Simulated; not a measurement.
Input and command of a plane-wave DFT calculation:

```yaml
crystal:
  lattice:
    - [-4.0721501896, 4.0721501896, 4.0721501896]
    - [4.0721501896, -4.0721501896, 4.0721501896]
    - [4.0721501896, 4.0721501896, -4.0721501896]
  atoms:
    - { symbol: Sr, position: [0.5, 0.5, 0.5] }
    - { symbol: Sr, position: [0.0, 0.0, 0.5] }
    - { symbol: Sr, position: [0.0, 0.5, 0.0] }
    - { symbol: Sr, position: [0.5, 0.0, 0.0] }
    - { symbol: Cd, position: [0.5, 0.0, 0.5] }
    - { symbol: Cd, position: [0.0, 0.5, 0.5] }
    - { symbol: Cd, position: [0.0, 0.0, 0.0] }
    - { symbol: Cd, position: [0.5, 0.5, 0.0] }
basis:
  ecutwfc: 420
kpoints:
  mp_grid: { grid: [6, 6, 6] }
hamiltonian:
  xc: pbe
scf:
  occupations: { method: gaussian, width: 0.1 }
output:
  forces: true
  stress: true
  eigenvalues: true
relax:
  adjacent_minimum: "off"
  f_tol: 0.015
  max_steps: 60
  cell: { stress_tol: 0.15 }
```

```bash
dft run input.yaml --threads 1 --pin off --max-ram 2560MiB --backend cpu --events-out ev --progress --plain --runs-dir out
```

Processor: Arm Neoverse V1, 1 thread, on a host shared with other jobs.

Question: Estimate time, memory and problem size.

Answer: About 37 s on 1 thread of Arm Neoverse V1, on a shared host, peak memory 0.59 GiB. It solves 72 bands at 16 k points (the mesh reduced by the symmetry that the task leaves, which can be less than the crystal's) with about 5281 plane waves (on the last cell), in 10 SCF iterations over 2 ionic steps.
